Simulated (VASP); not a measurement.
A run of VASP 6.6.1:

The input INCAR:

```
PREC = Accurate
ENCUT = 520
EDIFF = 1E-7
ISMEAR = 0
SIGMA = 0.1
LREAL = F
LASPH = T
NELM = 100
ALGO = Normal
ISIF = 2
LWAVE = F
LCHARG = T
GGA = PS
LELF = T
LVHAR = T
NBANDS = 11
```

File KPOINTS:

```
Automatic mesh
0
Gamma
  6 6 6
```

Contents of POSCAR:

```
BeSe
1.0
    0.0000000000      2.4257535189      2.4257535189
    2.4257535189      0.0000000000      2.4257535189
    2.4257535189      2.4257535189      0.0000000000
Be Se
1 1
Direct
    0.0000000000      0.0000000000      0.0000000000
    0.5000000000      0.5000000000      0.5000000000
```

Potentials or basis: VASP PAW PBE potentials, release 64 (Be, Se).

The run is started by

```bash
$ cat potpaw_PBE.64/Be/POTCAR potpaw_PBE.64/Se/POTCAR > POTCAR
$ mpirun -np 1 vasp_std > vasp.out
```

Hardware: 1 thread of Intel(R) Xeon(R) Platinum 8488C (Sapphire Rapids), on a shared host.

Task: Estimate the wall time of this run.

Result: Wall time 8.6 s on 1 thread of Intel(R) Xeon(R) Platinum 8488C (Sapphire Rapids), with other jobs on the host, peak memory 0.15 GiB. Counts: scf iterations 12, k points 16.
